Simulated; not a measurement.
**NaBi: energy along a strain**

NaBi, P4/mmm, a = 3.405 Å, c = 4.867 Å (as given, not relaxed at this level: -1.9 GPa). The structure is a Materials Project entry; whether it is the stable form wasn't checked. The program: LDA, PAW, 420 eV, Γ-centred 14×14×10 mesh on 2 atoms, Gaussian smearing 0.15 eV; no spin polarisation. Cell vectors (Å): 3.405 0.000 0.000; 0.000 3.405 0.000; 0.000 0.000 4.867. The cell is strained by x per cent times the pattern (0 0 1 0 0 0) in the order xx yy zz yz xz xy (engineering shears), with fractional coordinates held. y is the free energy over the start, V0 = 28.218 Å³/atom.

```tsv
x (%)	y (meV/atom)
-4.00	-6.61
-2.00	-4.91
0.00	0.00
1.00	3.60
3.00	?
4.00	18.73
```

Question: Fit y = c1 x + c2 x² + c3 x³ to the other rows, get the stiffness along the pattern, and predict the missing energy.

Answer: Least squares on the rows shown. y = 3.2267 x + 0.37874 x² − 0.0037009 x³. The clamped-ion stiffness p·C·p = 2 × 3.787 eV × 160.2 / 28.218 Å³ = 43 GPa, which is C33 in these axes (second derivative at the start, which stands under stress). At x = 3.00 the fit asked for gives 12.99 meV/atom. The run gave 12.98 meV/atom, so the fit is 0.01 meV/atom too high, a small miss on the scale of the series.

Spin–orbit coupling is left out, which can shift energies with elements as heavy as these.

Timing: 6 of the runs behind this (LDA single point; inputs of 2 atoms) took 7 to 8.8 s of wall time each (median 7.4 s), on one thread (processor not recorded). The program was a development build.
